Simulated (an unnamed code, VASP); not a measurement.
## AgBr: VASP beside the unnamed code

```
Ag Br
1.0
     0.00000    2.87070    2.91399
     2.87070    0.00000    2.91399
     2.87070    2.87070    0.00000
Ag Br
1 1
Direct
  0.51732 0.51732 0.48268
  0.98268 0.98268 0.01732
```

Alike in both runs: task single point; functional PBEsol; k mesh 10 × 10 × 10; occupations gaussian, width 0.05 eV; no spin polarisation.

```csv
,VASP,unnamed code
version,VASP 6.6.1,unnamed code
potentials or method,"VASP PAW PBE potentials, release 64 (Ag, Br)","scalar-relativistic, plane waves, PAW"
plane-wave cutoff (eV),520,420
valence electrons in the cell,18,26
```

```tsv
	VASP	unnamed code	unnamed code less VASP
gap on the k mesh at the Fermi level (eV)	0.52	0.52	0.000
least direct gap on the mesh (eV)	2.02	2.02	+0.001
pressure (GPa)	-1.8	-1.7	+0.03
largest component of the traceless stress (GPa)	0.83	0.83	-0.005
rms of the force components (eV/Å)	0.098	0.097	-0.0005
```

Atom by atom the forces differ by 0.001 eV/Å (rms over components). The two sets of potentials don't hold the same shells in valence.

Caveats: the PAW data sets were made with another functional, which shifts forces and pressure a little (VASP). A k mesh can miss the band edges.

Run times:

|  | VASP | unnamed code |
| --- | --- | --- |
| wall time | not given | 17 s |
| run on | 1 core | 1 thread |
| processor | Intel Xeon Platinum 8259CL (Skylake/Cascade Lake) | not recorded |
| launch command | `mpirun -np 1 vasp_std > vasp.out` | `dft run input.yaml --threads 1 --pin off --max-ram 1331MiB --backend cpu --events-out ev --progress --plain --runs-dir out` |

Each time is that of a single run on a host shared with other jobs, which can slow it. A time includes anything else that the run computed. The unnamed code was a development build. These times show the scale of the cost.
